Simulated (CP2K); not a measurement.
# CuI at PBE/SZV: moving one setting at a time

Which settings matter? One reference run, then one change at a time; some changes are unwise on purpose.

Program: CP2K 2026.2. Level of theory: PBE/SZV, atoms fixed, no spin polarisation. These are calculated values, not measurements.

### Step 1. The structure to begin with

Symmetry: P4/nmm, No. 129, tetragonal system. The conventional cell has a = 4.055 Å, b = 4.055 Å, c = 6.346 Å, α = 90.00°, β = 90.00°, γ = 90.00°. Cu (site symmetry -4m2) has 4 I at 2.64 Å and 4 Cu at 2.87 Å as nearest neighbours. I (site symmetry 4mm) is surrounded by 4 Cu at 2.64 Å.

Structure file:

```
Cu I
1.0
     4.05511    0.00000    0.00000
     0.00000    4.05511    0.00000
     0.00000    0.00000    6.34568
Cu I
2 2
Cartesian
  2.0276 2.0276 0.0000
  0.0000 0.0000 0.0000
  2.0276 0.0000 1.6925
  0.0000 2.0276 4.6532
```

The structure type (database structure) is imposed and need not be the compound's stable one.

### Step 2. The reference run

A small atomic basis brings errors of its own in gap and pressure, and the grid adds noise to the pressure.

File run.inp:

```
&GLOBAL
 PROJECT run
 RUN_TYPE ENERGY_FORCE
 PRINT_LEVEL LOW
&END GLOBAL
&FORCE_EVAL
 METHOD QS
 STRESS_TENSOR ANALYTICAL
 &DFT
  BASIS_SET_FILE_NAME BASIS_MOLOPT
  POTENTIAL_FILE_NAME GTH_POTENTIALS
  &QS
   EXTRAPOLATION USE_GUESS
  &END QS
  &MGRID
   CUTOFF 500
   REL_CUTOFF 50
  &END MGRID
  &XC
   &XC_FUNCTIONAL PBE
   &END XC_FUNCTIONAL
  &END XC
  &KPOINTS
   SCHEME MONKHORST-PACK 5 5 3
   SYMMETRY F
   FULL_GRID F
  &END KPOINTS
  &SCF
   ADDED_MOS 10
   EPS_SCF 1e-6
   MAX_SCF 80
   &DIAGONALIZATION
   &END DIAGONALIZATION
   &MIXING
    METHOD BROYDEN_MIXING
    ALPHA 0.3
   &END MIXING
   &SMEAR
    METHOD FERMI_DIRAC
    ELECTRONIC_TEMPERATURE [K] 232
   &END SMEAR
   &PRINT
    &ITERATION_INFO
    &END ITERATION_INFO
   &END PRINT
  &END SCF
  &PRINT
   &BAND_STRUCTURE
    FILE_NAME bands.bs
    ADDED_MOS 6
    &KPOINT_SET
     UNITS B_VECTOR
     SPECIAL_POINT 0.00000000 0.00000000 0.00000000
     NPOINTS 0
    &END KPOINT_SET
    &KPOINT_SET
     UNITS B_VECTOR
     SPECIAL_POINT 0.00000000 0.50000000 0.00000000
     NPOINTS 0
    &END KPOINT_SET
    &KPOINT_SET
     UNITS B_VECTOR
     SPECIAL_POINT 0.50000000 0.50000000 0.00000000
     NPOINTS 0
    &END KPOINT_SET
    &KPOINT_SET
     UNITS B_VECTOR
     SPECIAL_POINT 0.00000000 0.00000000 0.50000000
     NPOINTS 0
    &END KPOINT_SET
    &KPOINT_SET
     UNITS B_VECTOR
     SPECIAL_POINT 0.00000000 0.50000000 0.50000000
     NPOINTS 0
    &END KPOINT_SET
    &KPOINT_SET
     UNITS B_VECTOR
     SPECIAL_POINT 0.50000000 0.50000000 0.50000000
     NPOINTS 0
    &END KPOINT_SET
   &END BAND_STRUCTURE
  &END PRINT
 &END DFT
 &SUBSYS
  &CELL
   A 4.05511011 0.00000000 0.00000000
   B -0.00000000 4.05511011 0.00000000
   C 0.00000000 0.00000000 6.34568400
  &END CELL
  &COORD
   SCALED
   Cu 0.50000000 0.50000000 0.00000000
   Cu -0.00000000 0.00000000 0.00000000
   I 0.50000000 0.00000000 0.26670941
   I 0.00000000 0.50000000 0.73329059
  &END COORD
  &KIND Cu
   BASIS_SET SZV-MOLOPT-SR-GTH
   POTENTIAL GTH-PBE
  &END KIND
  &KIND I
   BASIS_SET SZV-MOLOPT-SR-GTH
   POTENTIAL GTH-PBE
  &END KIND
 &END SUBSYS
 &PRINT
  &STRESS_TENSOR
  &END STRESS_TENSOR
  &FORCES
  &END FORCES
 &END PRINT
&END FORCE_EVAL
```

Run with:

```
cp2k.psmp -i run.inp
```

Log (excerpt; [...] marks lines left out):

```text
[...]
 CP2K| version string:                                       CP2K version 2026.2
[...]
                             - Atoms:                                          4
[...]
                             - Spherical basis functions:                     26
[...]
 Number of electrons:                                                         36
[...]
     1 NoMix/Diag. 0.30E+00    0.2     0.68664208      -119.2607679417 -1.19E+02
[...]
    13 Broy./Diag. 0.30E+00    0.3     0.00000028      -119.1272441312 -5.51E-06
  *** SCF run converged in    13 steps ***
[...]
  Overlap energy of the core charge distribution:               0.00000001189996
  Self energy of the core charge distribution:               -178.17213499302966
  Core Hamiltonian energy:                                     54.60967723995141
  Hartree energy:                                              24.80995110185083
  Exchange-correlation energy:                                -20.37473749188781
  Electronic entropic energy:                                  -0.00000000000000
  Fermi energy:                                                 0.20008155593861
  Total energy:                                              -119.12724413121526
  Total energy (extrapolated to T->0):                       -119.12724413121526
[...]
 ENERGY| Total FORCE_EVAL ( QS ) energy [hartree]           -119.127244280366313
 FORCES| Atomic forces [hartree/bohr]
 FORCES|   Atom     x               y               z               |f|
 FORCES|      1 -1.25214848E-08 -1.16094576E-08  4.36364064E-09   1.76240871E-08
 FORCES|      2  1.16095156E-08  1.25213735E-08  1.08775800E-08   2.02456759E-08
 FORCES|      3 -2.23279406E-10  2.29680046E-10  3.34119289E-02   3.34119289E-02
 FORCES|      4  3.75587004E-10 -3.69848641E-10 -3.34119237E-02   3.34119237E-02
 FORCES| Sum    -7.59661604E-10  7.71747361E-10  2.04247481E-08
 FORCES| Total atomic force                                       2.04534353E-08
 STRESS| Analytical stress tensor [bar]
 STRESS|                        x                   y                   z
 STRESS|      x        9.22574246777E+04   4.39640058323E-03  -1.39002467246E-03
 STRESS|      y        4.39640058323E-03   9.22574707722E+04   1.39189665108E-03
 STRESS|      z       -1.39002467246E-03   1.39189665108E-03   1.15589528304E+05
 STRESS| 1/3 Trace                                             1.00034807918E+05
 STRESS| Determinant                                           9.83832948801E+14
[...]
```

Run time: 5 s. Hardware: 2 threads of Arm Neoverse V2, shared host; peak memory 0.32 GiB.

Gap 1.75 eV; pressure 10.0 GPa.

### Step 3. Change: ALPHA = 0.05

Edit run.inp of step 2 so:

```diff
@@ -35,3 +35,3 @@
     METHOD BROYDEN_MIXING
-    ALPHA 0.3
+    ALPHA 0.05
    &END MIXING
```

Run with:

```
cp2k.psmp -i run.inp
```

Log (excerpt; [...] marks lines left out):

```text
[...]
 CP2K| version string:                                       CP2K version 2026.2
[...]
                             - Atoms:                                          4
[...]
                             - Spherical basis functions:                     26
[...]
 Number of electrons:                                                         36
[...]
     1 NoMix/Diag. 0.50E-01    0.2     0.68664208      -119.2607679417 -1.19E+02
[...]
    17 Broy./Diag. 0.50E-01    0.3     0.00000055      -119.1273014402 -1.86E-05
  *** SCF run converged in    17 steps ***
[...]
  Overlap energy of the core charge distribution:               0.00000001189996
  Self energy of the core charge distribution:               -178.17213499302966
  Core Hamiltonian energy:                                     54.60965124002883
  Hartree energy:                                              24.80993417959156
  Exchange-correlation energy:                                -20.37475187873327
  Electronic entropic energy:                                  -0.00000000000000
  Fermi energy:                                                 0.20008042672522
  Total energy:                                              -119.12730144024256
  Total energy (extrapolated to T->0):                       -119.12730144024256
[...]
 ENERGY| Total FORCE_EVAL ( QS ) energy [hartree]           -119.127244280287016
 FORCES| Atomic forces [hartree/bohr]
 FORCES|   Atom     x               y               z               |f|
 FORCES|      1 -1.25214055E-08 -1.16093747E-08  4.36599840E-09   1.76245601E-08
 FORCES|      2  1.16094335E-08  1.25212933E-08  1.08775691E-08   2.02455734E-08
 FORCES|      3 -2.23283396E-10  2.29683770E-10  3.34123356E-02   3.34123356E-02
 FORCES|      4  3.75589572E-10 -3.69849514E-10 -3.34123304E-02   3.34123304E-02
 FORCES| Sum    -7.59665786E-10  7.71752854E-10  2.04246530E-08
 FORCES| Total atomic force                                       2.04533406E-08
[...]
```

Run time: 6.2 s. Hardware: 2 threads of Arm Neoverse V2, shared host; peak memory 0.32 GiB.

Against the reference run the gap moves by 0.00 eV and the energy by 0.0 meV/atom.

### Step 4. Change: CUTOFF = 120

Edit run.inp of step 3 so:

```diff
@@ -15,3 +15,3 @@
   &MGRID
-   CUTOFF 500
+   CUTOFF 120
    REL_CUTOFF 50
@@ -35,3 +35,3 @@
     METHOD BROYDEN_MIXING
-    ALPHA 0.05
+    ALPHA 0.3
    &END MIXING
```

Run with:

```
cp2k.psmp -i run.inp
```

Log (excerpt; [...] marks lines left out):

```text
[...]
 CP2K| version string:                                       CP2K version 2026.2
[...]
                             - Atoms:                                          4
[...]
                             - Spherical basis functions:                     26
[...]
 Number of electrons:                                                         36
[...]
     1 NoMix/Diag. 0.30E+00    0.1     0.68790078      -119.2940568244 -1.19E+02
[...]
    13 Broy./Diag. 0.30E+00    0.2     0.00000024      -119.1605163480 -4.81E-06
  *** SCF run converged in    13 steps ***
[...]
  Overlap energy of the core charge distribution:               0.00000001189996
  Self energy of the core charge distribution:               -178.17213499302966
  Core Hamiltonian energy:                                     54.61368902149879
  Hartree energy:                                              24.80334557187534
  Exchange-correlation energy:                                -20.40541596019464
  Electronic entropic energy:                                  -0.00000000000000
  Fermi energy:                                                 0.19958548088917
  Total energy:                                              -119.16051634795019
  Total energy (extrapolated to T->0):                       -119.16051634795019
[...]
 ENERGY| Total FORCE_EVAL ( QS ) energy [hartree]           -119.160516826646415
 FORCES| Atomic forces [hartree/bohr]
 FORCES|   Atom     x               y               z               |f|
 FORCES|      1 -2.83468336E-11 -2.70418832E-11 -5.22604413E-09   5.22619097E-09
 FORCES|      2  2.57731388E-09  3.18827543E-09  1.68691760E-09   4.43320855E-09
 FORCES|      3 -2.25031268E-11  3.73247122E-10  3.22049825E-02   3.22049825E-02
 FORCES|      4  3.85349712E-10 -9.17246038E-11 -3.22049771E-02   3.22049771E-02
 FORCES| Sum     2.91181363E-09  3.44275607E-09  1.93262330E-09
 FORCES| Total atomic force                                       4.90573754E-09
[...]
```

It took 3.1 s on 2 threads of Arm Neoverse V2, shared host; peak memory 0.17 GiB.

Against the reference run the gap moves by +0.13 eV and the energy by -226.3 meV/atom.

### Step 5. Change: CUTOFF = 1000

Edit run.inp of step 4 so:

```diff
@@ -15,3 +15,3 @@
   &MGRID
-   CUTOFF 120
+   CUTOFF 1000
    REL_CUTOFF 50
```

Run with:

```
cp2k.psmp -i run.inp
```

Log (excerpt; [...] marks lines left out):

```text
[...]
 CP2K| version string:                                       CP2K version 2026.2
[...]
                             - Atoms:                                          4
[...]
                             - Spherical basis functions:                     26
[...]
 Number of electrons:                                                         36
[...]
     1 NoMix/Diag. 0.30E+00    0.4     0.68665993      -119.2608432539 -1.19E+02
[...]
    13 Broy./Diag. 0.30E+00    0.5     0.00000028      -119.1273160434 -5.51E-06
  *** SCF run converged in    13 steps ***
[...]
  Overlap energy of the core charge distribution:               0.00000001189996
  Self energy of the core charge distribution:               -178.17213499302966
  Core Hamiltonian energy:                                     54.60974825531563
  Hartree energy:                                              24.80990480636645
  Exchange-correlation energy:                                -20.37483412396347
  Electronic entropic energy:                                  -0.00000000000000
  Fermi energy:                                                 0.20008219526943
  Total energy:                                              -119.12731604341110
  Total energy (extrapolated to T->0):                       -119.12731604341110
[...]
 ENERGY| Total FORCE_EVAL ( QS ) energy [hartree]           -119.127316191745834
 FORCES| Atomic forces [hartree/bohr]
 FORCES|   Atom     x               y               z               |f|
 FORCES|      1 -2.12631877E-08 -2.10386409E-08  1.57794257E-08   3.38191934E-08
 FORCES|      2  2.21776464E-08  2.29180314E-08  2.29188816E-08   3.92728825E-08
 FORCES|      3 -8.63305077E-11  4.53064689E-10  3.34089317E-02   3.34089317E-02
 FORCES|      4  5.23241962E-10 -2.03489013E-10 -3.34089265E-02   3.34089265E-02
 FORCES| Sum     1.35137009E-09  2.12896617E-09  4.39011250E-08
 FORCES| Total atomic force                                       4.39734860E-08
[...]
```

It took 8 s on 2 threads of Arm Neoverse V2, shared host; peak memory 0.58 GiB.

Against the reference run the gap moves by 0.00 eV and the energy by -0.5 meV/atom.

### Step 6. Change: KPOINTS = 7x7x7

Edit run.inp of step 5 so:

```diff
@@ -15,3 +15,3 @@
   &MGRID
-   CUTOFF 1000
+   CUTOFF 500
    REL_CUTOFF 50
@@ -23,3 +23,3 @@
   &KPOINTS
-   SCHEME MONKHORST-PACK 5 5 3
+   SCHEME MONKHORST-PACK 7 7 7
    SYMMETRY F
```

Run with:

```
cp2k.psmp -i run.inp
```

Log (excerpt; [...] marks lines left out):

```text
[...]
 CP2K| version string:                                       CP2K version 2026.2
[...]
                             - Atoms:                                          4
[...]
                             - Spherical basis functions:                     26
[...]
 Number of electrons:                                                         36
[...]
     1 NoMix/Diag. 0.30E+00    0.4     0.68610643      -119.2607679417 -1.19E+02
[...]
    13 Broy./Diag. 0.30E+00    0.5     0.00000028      -119.1273964329 -5.50E-06
  *** SCF run converged in    13 steps ***
[...]
  Overlap energy of the core charge distribution:               0.00000001189996
  Self energy of the core charge distribution:               -178.17213499302966
  Core Hamiltonian energy:                                     54.60863224043796
  Hartree energy:                                              24.81058575717750
  Exchange-correlation energy:                                -20.37447944936031
  Electronic entropic energy:                                  -0.00000000000000
  Fermi energy:                                                 0.20122018821284
  Total energy:                                              -119.12739643287452
  Total energy (extrapolated to T->0):                       -119.12739643287452
[...]
 ENERGY| Total FORCE_EVAL ( QS ) energy [hartree]           -119.127396628188905
 FORCES| Atomic forces [hartree/bohr]
 FORCES|   Atom     x               y               z               |f|
 FORCES|      1 -1.25199867E-08 -1.16079211E-08  4.47012082E-09   1.76486792E-08
 FORCES|      2  1.16079672E-08  1.25198689E-08  1.07016936E-08   2.01498949E-08
 FORCES|      3 -2.23366393E-10  2.29817629E-10  3.33884109E-02   3.33884109E-02
 FORCES|      4  3.75658114E-10 -3.69854446E-10 -3.33884056E-02   3.33884056E-02
 FORCES| Sum    -7.59727726E-10  7.71910969E-10  2.04228376E-08
 FORCES| Total atomic force                                       2.04515361E-08
[...]
```

Wall time 7.5 s (2 threads of Arm Neoverse V2, shared host); peak memory 0.33 GiB.

Against the reference run the gap moves by 0.00 eV and the energy by -1.0 meV/atom.

### Step 7. Change: ELECTRONIC_TEMPERATURE = 1000

Edit run.inp of step 6 so:

```diff
@@ -23,3 +23,3 @@
   &KPOINTS
-   SCHEME MONKHORST-PACK 7 7 7
+   SCHEME MONKHORST-PACK 5 5 3
    SYMMETRY F
@@ -39,3 +39,3 @@
     METHOD FERMI_DIRAC
-    ELECTRONIC_TEMPERATURE [K] 232
+    ELECTRONIC_TEMPERATURE [K] 1000
    &END SMEAR
```

Run with:

```
cp2k.psmp -i run.inp
```

Log (excerpt; [...] marks lines left out):

```text
[...]
 CP2K| version string:                                       CP2K version 2026.2
[...]
                             - Atoms:                                          4
[...]
                             - Spherical basis functions:                     26
[...]
 Number of electrons:                                                         36
[...]
     1 NoMix/Diag. 0.30E+00    0.2     0.68655552      -119.2607679417 -1.19E+02
[...]
    13 Broy./Diag. 0.30E+00    0.3     0.00000028      -119.1272441697 -5.58E-06
  *** SCF run converged in    13 steps ***
[...]
  Overlap energy of the core charge distribution:               0.00000001189996
  Self energy of the core charge distribution:               -178.17213499302966
  Core Hamiltonian energy:                                     54.60967566677822
  Hartree energy:                                              24.80995213778953
  Exchange-correlation energy:                                -20.37473679546637
  Electronic entropic energy:                                  -0.00000019769698
  Fermi energy:                                                 0.21010083040753
  Total energy:                                              -119.12724416972634
  Total energy (extrapolated to T->0):                       -119.12724407087785
[...]
 ENERGY| Total FORCE_EVAL ( QS ) energy [hartree]           -119.127244296966893
 FORCES| Atomic forces [hartree/bohr]
 FORCES|   Atom     x               y               z               |f|
 FORCES|      1 -1.25214854E-08 -1.16094588E-08  4.36350071E-09   1.76240537E-08
 FORCES|      2  1.16095161E-08  1.25213744E-08  1.08777136E-08   2.02457485E-08
 FORCES|      3 -2.23279333E-10  2.29680474E-10  3.34120051E-02   3.34120051E-02
 FORCES|      4  3.75586141E-10 -3.69846214E-10 -3.34119999E-02   3.34119999E-02
 FORCES| Sum    -7.59662540E-10  7.71749839E-10  2.04247456E-08
 FORCES| Total atomic force                                       2.04534329E-08
[...]
```

Run time: 5 s. Hardware: 2 threads of Arm Neoverse V2, shared host; peak memory 0.32 GiB.

Against the reference run the gap moves by 0.00 eV and the energy by 0.0 meV/atom.

### Step 8. Change: MAX_SCF = 2

Edit run.inp of step 7 so:

```diff
@@ -30,3 +30,3 @@
    EPS_SCF 1e-6
-   MAX_SCF 80
+   MAX_SCF 2
    &DIAGONALIZATION
@@ -39,3 +39,3 @@
     METHOD FERMI_DIRAC
-    ELECTRONIC_TEMPERATURE [K] 1000
+    ELECTRONIC_TEMPERATURE [K] 232
    &END SMEAR
```

Run with:

```
cp2k.psmp -i run.inp
```

Log:

```text
[... start of the log left out ...]
 * /| |                                                                        *
 *******************************************************************************

 ===== Routine Calling Stack =====

            4 scf_env_do_scf
            3 qs_energies
            2 qs_forces
            1 CP2K

Program received signal SIGABRT: Process abort signal.

Backtrace for this error:
#0  0x587d0ee4f957 in ???
#1  0x587d2f704cac in __pthread_kill_implementation
#2  0x587d2f6abfb7 in raise
#3  0x587d2f695d37 in abort
#4  0x587d0f522d83 in ???
#5  0x587d0f524297 in ???
#6  0x587d103f99ab in ???
#7  0x587d10403c7b in ???
#8  0x587d1027555b in ???
#9  0x587d0f104d13 in ???
#10  0x587d0eefa0cf in ???
#11  0x587d0f7d745f in ???
#12  0x587d0f7d9d0b in ???
#13  0x587d0eef0db3 in ???
#14  0x587d0eeeef13 in ???
#15  0x587d2f696573 in __libc_start_call_main
#16  0x587d2f696657 in __libc_start_main_impl
#17  0x587d0eeef06f in ???
#18  0xffffffffffffffff in ???
```

Wall time 1.1 s (2 threads of Arm Neoverse V2, shared host); peak memory 0.3 GiB.

The run did not converge: «SCF run NOT converged».

### Step 9. Results

| change | ends | gap (eV) | energy (meV/atom) | pressure (GPa) | time |
| --- | --- | --- | --- | --- | --- |
| none | converged | 1.75 | 0 | 10.0 | 5 s |
| ALPHA = 0.05 | converged | 0.00 | 0.0 | 0.0 | 6.2 s |
| CUTOFF = 120 | converged | +0.13 | -226.3 | +3.4 | 3.1 s |
| CUTOFF = 1000 | converged | 0.00 | -0.5 | 0.0 | 8 s |
| KPOINTS = 7x7x7 | converged | 0.00 | -1.0 | 0.0 | 7.5 s |
| ELECTRONIC_TEMPERATURE = 1000 | converged | 0.00 | 0.0 | 0.0 | 5 s |
| MAX_SCF = 2 | not converged | – | – | – | 1.1 s |

The first row holds values, the others changes from it. Keys are the program's: temperature in eV (tblite) or K (CP2K), cutoffs in Ry, CUTOFP in Å. Among the numerical settings, CUTOFF = 120 moves the energy most (-226.3 meV/atom). 1 of the 6 changes gave no result. The changed runs test settings; they are no properties of the crystal.
